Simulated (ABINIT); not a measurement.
# Ti (P6_3/mmc) in ABINIT: notebook, part 2 of 2

ABINIT 10.8.3 (patched build).

## Step 3: Single point, LDA

File run.abi:

```
# Pseudopotentials
pp_dirpath "./"
pseudos "Ti.LDA_PW-JTH.xml"

# Structure
acell 2.95 2.95 4.68 Angstrom
rprim
     1.0000000000     0.0000000000     0.0000000000
    -0.5000000000     0.8660254038     0.0000000000
     0.0000000000     0.0000000000     1.0000000000
ntypat 1
znucl 22
natom 2
typat 1 1
xred
     0.6666666667     0.3333333333     0.7500000000
     0.3333333333     0.6666666667     0.2500000000

# Plane-wave basis
ecut 15.0
pawecutdg 30.0

# k points
kptopt 1
ngkpt 8 8 5
nshiftk 1
shiftk 0.0 0.0 0.0

# Exchange and correlation
ixc 7

# Bands and occupations
nband 16
occopt 3
tsmear 0.00183747

# SCF cycle
nstep 100
tolvrs 1.0e-9

# Output
iomode 3
prtwf 0
prtden 0
prteig 0
prtebands 0
enunit 1
```

Potentials or basis: JTH PAW LDA v2.0.

On the command line:

```
$ abinit run.abi > log 2>&1
```

run.abo:

```text
.Version 10.8.3 of ABINIT
 Symmetries : space group P6_3/m m c (#194); Bravais hP (primitive hexag.)
================================================================================
 Values of the parameters that define the memory need of the present run
     intxc =       0    ionmov =       0      iscf =      17    lmnmax =      18
     lnmax =       6     mgfft =      32  mpssoang =       3    mqgrid =    3001
     natom =       2  nloc_mem =       2    nspden =       1   nspinor =       1
    nsppol =       1      nsym =      24    n1xccc =       1    ntypat =       1
    occopt =       3   xclevel =       1
       mpw =         683          nfft =       12800          nkpt =          30
 PAW method is used; the additional fine FFT grid is defined by:
   mgfftf=        45    nfftf =     40500
================================================================================
================================================================================

--------------------------------------------------------------------------------
------------- Echo of variables that govern the present computation ------------
--------------------------------------------------------------------------------
 -outvars: echo values of preprocessed input variables --------
            acell      5.5746920714E+00  5.5746920714E+00  8.8439182692E+00 Bohr
              amu      4.78800000E+01
             ecut      1.50000000E+01 Hartree
           enunit           1
              ixc           7
         kptrlatt        8    0    0      0    8    0      0    0    5
          kptrlen      4.42195913E+01
            natom           2
            nband          16
            ngfft          20      20      32
          ngfftdg          30      30      45
             nkpt          30
            nstep         100
             nsym          24
           ntypat           1
           occopt           3
        pawecutdg      3.00000000E+01 Hartree
           prtden           0
        prtebands           0
           prteig           0
            prtwf           0
            rprim      1.0000000000E+00  0.0000000000E+00  0.0000000000E+00
                      -5.0000000000E-01  8.6602540380E-01  0.0000000000E+00
                       0.0000000000E+00  0.0000000000E+00  1.0000000000E+00
          spgroup         194
           tolvrs      1.00000000E-09
           tsmear      1.83747000E-03 Hartree
            typat      1  1
           useylm           1
           xangst      1.4750000000E+00  8.5159164707E-01  3.5100000000E+00
                       9.5680578601E-18  1.7031832941E+00  1.1700000000E+00
            xcart      2.7873460357E+00  1.6092749841E+00  6.6329387019E+00
                       1.8081008912E-17  3.2185499681E+00  2.2109795673E+00
             xred      6.6666666667E-01  3.3333333333E-01  7.5000000000E-01
                       3.3333333333E-01  6.6666666667E-01  2.5000000000E-01
            znucl       22.00000

================================================================================

 chkinp: Checking input parameters for consistency.

================================================================================
== DATASET  1 ==================================================================

--- !DatasetInfo
iteration_state: {dtset: 1, }
dimensions: {natom: 2, nkpt: 30, mband: 16, nsppol: 1, nspinor: 1, nspden: 1, mpw: 683, }
cutoff_energies: {ecut:  15.0, pawecutdg:  30.0, }
electrons: {nelect:   2.40000000E+01, charge:   0.00000000E+00, occopt:   3.00000000E+00, tsmear:   1.83747000E-03, }
meta: {optdriver: 0, ionmov: 0, optcell: 0, iscf: 17, paral_kgb: 0, }
...

 Exchange-correlation functional for the present dataset will be:
  LDA: Perdew-Wang 92 LSD fit to Ceperley-Alder data - ixc=7
[... 74 lines left out ...]
cartesian_stress_tensor: # hartree/bohr^3
- [  3.15750262E-04,   0.00000000E+00,   0.00000000E+00, ]
- [  0.00000000E+00,   3.15750261E-04,   0.00000000E+00, ]
- [  0.00000000E+00,   0.00000000E+00,   3.38066596E-04, ]
pressure_GPa:  -9.5085E+00
xred      :
- [  6.6667E-01,   3.3333E-01,   7.5000E-01, Ti]
- [  3.3333E-01,   6.6667E-01,   2.5000E-01, Ti]
cartesian_forces: # hartree/bohr
- [  0.00000000E+00,  -2.78867321E-29,   6.38505032E-23, ]
- [  0.00000000E+00,   2.78867321E-29,  -6.38505032E-23, ]
force_length_stats: {min:   6.38505032E-23, max:   6.38505032E-23, mean:   6.38505032E-23, }
...

 Integrated electronic density in atomic spheres:
 ------------------------------------------------
 Atom  Sphere_radius  Integrated_density
    1        2.30803         10.16401863
    2        2.30803         10.16401863

================================================================================

 ----iterations are completed or convergence reached----

 Mean square residual over all n,k,spin=   34.761E-07; max=  30.607E-05
 reduced coordinates (array xred) for    2 atoms
       0.666666666667      0.333333333333      0.750000000000
       0.333333333333      0.666666666667      0.250000000000
 rms dE/dt=  3.2602E-22; max dE/dt=  5.6469E-22; dE/dt below (all hartree)
    1       0.000000000000      0.000000000000     -0.000000000000
    2       0.000000000000     -0.000000000000      0.000000000000

 cartesian coordinates (angstrom) at end:
    1      1.47500000000000     0.85159164707000     3.51000000000000
    2      0.00000000000000     1.70318329414000     1.17000000000000

 cartesian forces (hartree/bohr) at end:
    1      0.00000000000000    -0.00000000000000     0.00000000000000
    2      0.00000000000000     0.00000000000000    -0.00000000000000
 frms,max,avg= 3.6864105E-23 6.3850503E-23   0.000E+00  0.000E+00  0.000E+00 h/b

 cartesian forces (eV/Angstrom) at end:
    1      0.00000000000000    -0.00000000000000     0.00000000000000
    2      0.00000000000000     0.00000000000000    -0.00000000000000
 frms,max,avg= 1.8956285E-21 3.2833249E-21   0.000E+00  0.000E+00  0.000E+00 e/A
 length scales=  5.574692071428  5.574692071428  8.843918269248 bohr
              =  2.950000000000  2.950000000000  4.680000000000 angstroms
 Fermi (or HOMO) energy (eV) =   7.40368   Average Vxc (eV)= -11.14343
 Eigenvalues (   eV  ) for nkpt=  30  k points:
 kpt#   1, nband= 16, wtk=  0.00313, kpt=  0.0000  0.0000  0.0000 (reduced coord)
 -48.87166  -48.73626  -25.77890  -25.13911  -25.13911  -25.08316  -25.04016  -25.04016
   1.29591    4.74476    8.13524    8.13529    8.22311    8.23786    8.62186    8.65652
 prteigrs : prtvol=0 or 1, do not print more k-points.

--- !EnergyTerms
iteration_state     : {dtset: 1, }
comment             : Components of total free energy in Hartree
kinetic             :  1.54384285503573E+01
hartree             :  2.31278249098401E+01
xc                  : -6.43385554766041E+00
Ewald energy        : -8.45410389378575E+01
psp_core            :  5.01567352701531E+00
local_psp           : -6.95964084395121E+01
PAW spherical_terms : -4.61490480465416E-01
internal            : -1.17450866418283E+02
'-kT*entropy'       : -6.11566473692691E-04
total_energy        : -1.17451477984756E+02
total_energy_eV     : -3.19601753260454E+03
...

--- !EnergyTermsDC
iteration_state     : {dtset: 1, }
comment             : '"Double-counting" decomposition of free energy'
band_energy         : -1.66562882513572E+01
Ewald energy        : -8.45410389378575E+01
psp_core            :  5.01567352701531E+00
xc_dc               : -2.23376010427770E+01
PAW spherical_terms :  1.06838869656146E+00
internal            : -1.17450866008415E+02
'-kT*entropy'       : -6.11566473692691E-04
total_energy_dc     : -1.17451477574889E+02
total_energy_dc_eV  : -3.19601752145147E+03
...

--- !EnergyTermsWithPAWCore
iteration_state     : {dtset: 1, }
comment             : 'Components of total free energy, including PAW core contributions'
Total energy        : -1.70399564018761E+03
Total energy DC     : -1.70399563977775E+03
Total energy (eV)   : -4.63680835266128E+04
Total energy DC (eV): -4.63680835154598E+04
...

 Cartesian components of stress tensor (hartree/bohr^3)
  sigma(1 1)=  3.15750262E-04  sigma(3 2)=  0.00000000E+00
  sigma(2 2)=  3.15750261E-04  sigma(3 1)=  0.00000000E+00
  sigma(3 3)=  3.38066596E-04  sigma(2 1)=  0.00000000E+00

-Cartesian components of stress tensor (GPa)         [Pressure= -9.5085E+00 GPa]
- sigma(1 1)=  9.28969344E+00  sigma(3 2)=  0.00000000E+00
- sigma(2 2)=  9.28969342E+00  sigma(3 1)=  0.00000000E+00
- sigma(3 3)=  9.94626266E+00  sigma(2 1)=  0.00000000E+00

== END DATASET(S) ==============================================================
================================================================================

 -outvars: echo values of variables after computation  --------
            acell      5.5746920714E+00  5.5746920714E+00  8.8439182692E+00 Bohr
           etotal     -1.1745147757E+02
            fcart      0.0000000000E+00 -2.7886732119E-29  6.3850503172E-23
                       0.0000000000E+00  2.7886732119E-29 -6.3850503172E-23
            rprim      1.0000000000E+00  0.0000000000E+00  0.0000000000E+00
                      -5.0000000000E-01  8.6602540380E-01  0.0000000000E+00
                       0.0000000000E+00  0.0000000000E+00  1.0000000000E+00
           strten      3.1575026227E-04  3.1575026150E-04  3.3806659632E-04
                       0.0000000000E+00  0.0000000000E+00  0.0000000000E+00
           xangst      1.4750000000E+00  8.5159164707E-01  3.5100000000E+00
                       9.5680578601E-18  1.7031832941E+00  1.1700000000E+00
             xred      6.6666666667E-01  3.3333333333E-01  7.5000000000E-01
                       3.3333333333E-01  6.6666666667E-01  2.5000000000E-01
 Calculation completed.
```

What came out:

```
Free energy                                           : -3196.0175 eV
Pressure                                              : -9.5 GPa
Band gap on the k mesh                                : none (metal or under the smearing width)
Valence electrons inside the program's atomic spheres : Ti 10.16 (radii [1.2214] Å)
```

## Step 4: Relaxation of cell and atoms, revPBE+D3(BJ), target pressure 10 GPa, at which the enthalpy is minimised

File run.abi:

```
# Pseudopotentials
pp_dirpath "./"
pseudos "Ti.GGA_PBE-JTH.xml"

# Structure
acell 3*1.0
rprim
     5.5746920676     0.0000000000     0.0000000000
    -2.7873460338     4.8278249489     0.0000000000
     0.0000000000     0.0000000000     8.8439182632
ntypat 1
znucl 22
natom 2
typat 1 1
xred
     0.6666666667     0.3333333333     0.7500000000
     0.3333333333     0.6666666667     0.2500000000
chkprim 0
chksymtnons 0
tolsym 1.0e-6

# Plane-wave basis
ecut 15.0
pawecutdg 30.0

# k points
kptopt 1
ngkpt 10 10 6
nshiftk 1
shiftk 0.0 0.0 0.0

# Exchange and correlation
ixc 14
vdw_xc 7

# Bands and occupations
nband 16
occopt 3
tsmear 0.05 eV

# SCF cycle
nstep 100
tolvrs 1.0e-9

# Output
iomode 3
prtwf 0
prtden 0
prteig 0
prtebands 0

# Relaxation
ionmov 2
ntime 60
tolmxf 0.0005
optcell 2
dilatmx 1.08
ecutsm 0.5
strtarget 3*-3.398931e-04 3*0.0
```

Potentials or basis: JTH PAW PBE v2.0.

On the command line:

```
$ abinit run.abi > log 2>&1
```

It converged, with:

```
Free energy                                            : -3191.2961 eV
Relaxed volume                                         : 14.98 Å³/atom
Relaxed cell                                           : a = 2.796 Å, b = 2.796 Å, c = 4.428 Å, α = 90.00°, β = 90.00°, γ = 120.00°
Space group after relaxing (to 0.05 Å)                 : P6_3/mmc (No. 194)
Energy change on relaxing (the enthalpy is what falls) : -16.1 meV/atom
Ionic steps                                            : 5
Pressure after relaxing                                : 10.0 GPa
Band gap on the k mesh                                 : none (metal or under the smearing width)
Valence electrons inside the program's atomic spheres  : Ti 10.33 (radii [1.2214] Å)
```

Stress tensor (GPa, compression positive):
```
10.04  0.00  0.00
 0.00 10.04  0.00
 0.00  0.00  9.92
```

Step by step:
| step | energy change (eV) | largest force (eV/Å) | pressure (GPa) | volume (Å³) |
| --- | --- | --- | --- | --- |
| 1 | 0.0000 | 0.0000 | -9.50 | 35.27 |
| 2 | -0.0864 | 0.0000 | -3.54 | 33.21 |
| 3 | -0.0027 | 0.0000 | 12.31 | 29.54 |
| 4 | -0.0345 | 0.0000 | 9.80 | 30.01 |
| 5 | -0.0323 | 0.0000 | 10.00 | 29.97 |

Final structure:
```
Ti
1.0
     2.79571    0.00000    0.00000
    -1.39785    2.42115    0.00000
     0.00000    0.00000    4.42753
Ti
2
Direct
  0.66667 0.33333 0.75000
  0.33333 0.66667 0.25000
```

Levels at points of the mesh, in eV from the Fermi level:
```csv
k point,band 9,band 10,band 11,band 12,band 13,band 14,band 15,band 16
"(0.00, 0.00, 0.00)",-6.48,-3.08,0.85,0.85,1.00,1.24,1.48,1.48
"(0.50, 0.00, 0.00)",-2.65,-2.53,-2.27,-0.43,0.50,0.78,1.42,4.03
"(0.00, 0.00, 0.50)",-4.43,-4.43,0.08,0.08,0.74,0.74,0.74,0.74
"(0.50, 0.00, 0.50)",-2.97,-2.97,-1.02,-1.02,1.79,1.79,2.04,2.04
```

Caveat: the volume moved by over 15 %; the PAW data sets were made with another functional, which shifts forces and pressure a little; pairwise dispersion overbinds metals, which lowers pressure and volume.

## Step 5: Summary

| task | level | potentials or basis | cell | k mesh | cell freedom (optcell) | cutoff smearing ecutsm (Ha) | optimiser (ionmov) | force stop (Ha/bohr) | gap on the mesh (eV) | pressure (GPa) |
| --- | --- | --- | --- | --- | --- | --- | --- | --- | --- | --- |
| relaxation of cell and atoms | HCTH407 | JTH PAW PBE v2.0 | relaxed | 10 × 10 × 6 | 2 | 0.5 | 2 | 0.0001 | none | 0.0 |
| single point | LDA | JTH PAW LDA v2.0 | as given | 8 × 8 × 5 | - | - | - | - | none | -9.5 |
| relaxation of cell and atoms | revPBE+D3(BJ) | JTH PAW PBE v2.0 | relaxed to 10 GPa | 10 × 10 × 6 | 2 | 0.5 | 2 | 0.0005 | none | 10.0 |

Alike in all rows: no spin polarisation; cutoff (eV) 408; smearing fermi-dirac 0.05 eV.

Caveats: the PAW data sets were made with another functional, which shifts forces and pressure a little (some runs); the volume moved by over 15 % (some runs); pairwise dispersion overbinds metals, which lowers pressure and volume (some runs).

Total energies depend on the potentials used, so only differences within one code and one set of settings carry meaning.
